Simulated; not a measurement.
Nb2O5:

```
Nb O
1.0
     6.63382   -1.92941    0.00000
     6.63382    1.92941    0.00000
    -0.06002    0.00000    4.01819
Nb O
2 5
Cartesian
  1.9399 0.0000 0.2735
  11.2677 0.0000 3.7447
  4.1183 0.0000 3.9964
  9.0894 0.0000 0.0218
  0.0000 0.0000 0.0000
  1.9464 0.0000 2.0719
  11.2612 0.0000 1.9463
```

The cell comes from a database or a generator and needn't be the stable form of this composition.

The cell isn't the ideal one: strained by +2 %.

* Program: an electronic-structure code
* Task: relaxation of the atoms
* Functional: PBE
* Potentials or basis: built-in PAW
* Cutoff: 420 eV (not typed: the program's choice for these potentials)
* k mesh: 5 × 5 × 5
* Occupations: fermi-dirac, width 0.05 eV
* Spin: no spin polarisation

At the start: volume 14.69 Å³/atom.

Task: Where does the relaxation end?

Result: Over 4 steps the energy falls by 5.5 meV/atom; space group C2/m (No. 12, to 0.05 Å).

The path:
| step | energy change (eV) | largest force (eV/Å) |
| --- | --- | --- |
| 1 | 0.0000 | 0.6983 |
| 2 | -0.0362 | 0.1523 |
| 3 | -0.0379 | 0.0855 |
| 4 | -0.0383 | 0.0069 |

Final structure:
```xyz
7
Lattice="6.6338 -1.9294 0.0000 6.6338 1.9294 0.0000 -0.0600 0.0000 4.0182" Properties=species:S:1:pos:R:3 pbc="T T T"
Nb    1.9196    0.0000    0.2330
Nb   11.2880    0.0000    3.7851
O     4.1173    0.0000    4.0153
O     9.0903    0.0000    0.0029
O     0.0000    0.0000    0.0000
O     1.9209    0.0000    2.0164
O    11.2867    0.0000    2.0018
```

Caveat: the pressure holds a Pulay correction of +0.6 GPa for the finite cutoff; the thresholds are loose for stress.

Run time: the PBE relaxation behind this (7 atoms in its input) took 52 s of wall time on 4 threads of Intel Xeon at 2.5 GHz (Skylake/Cascade Lake), with a peak memory of 0.51 GiB. Command: `dft run input.yaml --threads 4 --pin off --max-ram 11264MiB --backend cpu --events-out ev --progress --plain --runs-dir out`. The host was shared, and the program was a development build.
